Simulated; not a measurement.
## Zr7N4O8 — O-17 NMR of the central transition

Cell: a Materials Project structure (computed, not necessarily an observed phase), atoms as given.

```yaml
crystal:
  lattice:
    - [6.27444, 0.00000, 0.00000]
    - [-1.01074, 6.21478, 0.00000]
    - [-1.02500, -1.25564, 6.15913]
  atoms:
    - { symbol: Zr, position: [0.40029, 0.70007, 0.87038] }
    - { symbol: Zr, position: [0.99545, 0.00911, 0.01323] }
    - { symbol: Zr, position: [0.13407, 0.59982, 0.31783] }
    - { symbol: Zr, position: [0.31148, 0.12711, 0.59230] }
    - { symbol: Zr, position: [0.70473, 0.86716, 0.38294] }
    - { symbol: Zr, position: [0.85747, 0.38188, 0.70337] }
    - { symbol: Zr, position: [0.61560, 0.29167, 0.14352] }
    - { symbol: N, position: [0.58029, 0.17800, 0.43510] }
    - { symbol: N, position: [0.67090, 0.93085, 0.06289] }
    - { symbol: N, position: [0.07397, 0.92297, 0.32467] }
    - { symbol: N, position: [0.93802, 0.33806, 0.07070] }
    - { symbol: O, position: [0.81752, 0.56858, 0.43218] }
    - { symbol: O, position: [0.57450, 0.43913, 0.82417] }
    - { symbol: O, position: [0.17215, 0.41141, 0.57330] }
    - { symbol: O, position: [0.90961, 0.05802, 0.68188] }
    - { symbol: O, position: [0.42473, 0.58087, 0.18225] }
    - { symbol: O, position: [0.42658, 0.80758, 0.58022] }
    - { symbol: O, position: [0.32294, 0.09662, 0.92312] }
    - { symbol: O, position: [0.06959, 0.69082, 0.88604] }
```

Sites (sets of like atoms) are named by element and the number of their first atom in this list.

Computed with an electronic-structure code: DFT, r2SCAN, plane waves and PAW, scalar-relativistic, 500 eV cutoff, Γ-centred 4×4×4 k-points, Fermi–Dirac smearing 0.02 eV.

O-17 has I = 5/2 and Q = -25.58 mb (Pyykkö 2018); at 7.05 T its Larmor frequency is ν₀ = 40.7 MHz. Only the quadrupole interaction is simulated: positions count from each site's isotropic chemical shift, and J coupling is left out, as are shift anisotropy and dipolar coupling, which fast spinning averages.

Question: Give C_Q, η, the quadrupolar product P_Q = |C_Q|(1 + η²/3)^½, the second-order isotropic shift and the breadth of the pattern (fast magic-angle spinning) for each O site.

Answer: 

```csv
site,first shell,C_Q (MHz),η,P_Q (MHz),δ_QIS (ppm),breadth (kHz)
O12,4 Zr at 2.17–2.34 Å,-1.22,0.86,1.37,-6.75,0.618
O13,4 Zr at 2.10–2.44 Å,-1.35,0.63,1.44,-7.54,0.709
O14,4 Zr at 2.13–2.46 Å,-1.18,0.48,1.22,-5.39,0.509
O15,3 Zr at 2.10–2.18 Å; also 1 Zr at 2.66 Å,-0.885,0.43,0.912,-3.01,0.284
O16,4 Zr at 2.15–2.34 Å,-1.29,0.89,1.45,-7.60,0.691
O17,4 Zr at 2.09–2.33 Å,-1.17,0.43,1.21,-5.28,0.498
O18,4 Zr at 2.14–2.60 Å,-1.16,0.62,1.23,-5.46,0.514
O19,3 Zr at 2.09–2.19 Å; also 1 Zr at 2.88 Å,-1.20,0.64,1.28,-5.90,0.555
```

δ_QIS = −(ν_Q²/30ν₀²)[I(I+1) − 3/4](1 + η²/3) × 10⁶ ppm with ν_Q = 3|C_Q|/[2I(2I−1)]; it falls as 1/B₀² in ppm, and the breadth as 1/B₀ in kHz.

At this cell the r2SCAN pressure is -7 GPa, so with r2SCAN the cell would shrink if it were relaxed. The entry's cell may itself be off. Without spin–orbit coupling (the program notes it for Zr) the gradients can shift by some per cent, and by up to a factor of two, as the program warns.

Run time: the run behind this (19 atoms in its input) took 2.6 min on one thread of Intel Xeon Platinum 8375C (Ice Lake). Launch command: `dft run input.yaml --threads 1 --pin off --max-ram 2560MiB --backend cpu --events-out ev --progress --plain --runs-dir out`. The host was shared, and the program was a development build.
